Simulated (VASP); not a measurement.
CuI: single point with PBE

Crystal: CuI.

```
Cu I
1.0
     4.56351    0.15801    0.28221
    -2.14491    3.40064   -0.40836
     0.46423   -0.50765    7.15340
Cu I
2 2
Direct
  0.33233 0.66595 0.00000
  0.66637 0.33503 0.49911
  0.33729 0.67093 0.38576
  0.66401 0.32810 0.88513
```

The cell isn't the ideal one: cell sheared at random, sigma 0.06, atoms nudged by 0.01 Å.

* Program: VASP 6.6.1
* Task: single point
* Functional: PBE
* Potentials or basis: VASP PAW PBE potentials, release 64 (Cu, I)
* Cutoff: 520 eV
* k mesh: 7 × 8 × 4
* Occupations: fermi-dirac, width 0.05 eV
* Spin: no spin polarisation
* Further INCAR settings: ALGO = Normal; EDIFF = 1e-07; NBANDS = 26

| Quantity | Value |
| --- | --- |
| Pressure | 1.9 GPa |
| Largest force | 1.643 eV/Å |
| Band gap on the k mesh | 1.03 eV, direct |

Forces in eV/Å, atoms in the order of the input:
```
Cu  -0.485 -0.010  0.232
Cu   0.150  1.407  0.403
I   -0.299 -1.546 -0.469
I    0.634  0.150 -0.165
```

Stress tensor (GPa, compression positive):
```
-1.23 -1.98 -1.62
-1.98  6.96  2.56
-1.62  2.56 -0.01
```

Levels at points of the mesh, in eV from the valence-band top:
| k point | band 15 | band 16 | band 17 | band 18 | band 19 | band 20 | band 21 | band 22 |
| --- | --- | --- | --- | --- | --- | --- | --- | --- |
| (0.00, 0.00, 0.00) | -0.45 | -0.33 | -0.24 | 0.00 | 1.03 | 1.95 | 4.52 | 4.91 |
| (0.00, 0.50, 0.00) | -1.65 | -1.45 | -1.18 | -0.93 | 2.08 | 2.22 | 4.02 | 5.06 |
| (0.00, 0.00, 0.50) | -0.55 | -0.53 | -0.22 | -0.18 | 2.03 | 2.11 | 4.40 | 4.95 |
| (0.00, 0.50, 0.50) | -1.51 | -1.45 | -1.15 | -0.85 | 1.83 | 2.23 | 3.28 | 4.67 |

Wall time 3.8 min on 1 thread of AMD EPYC 9R45 (Zen 5), on a shared host, peak memory 0.4 GiB.

Caveat: spin-orbit coupling is left out, which moves the levels of the heavy elements; forces of over 1 eV/Å show positions far from the minimum, so gaps and moduli don't describe the material at rest.
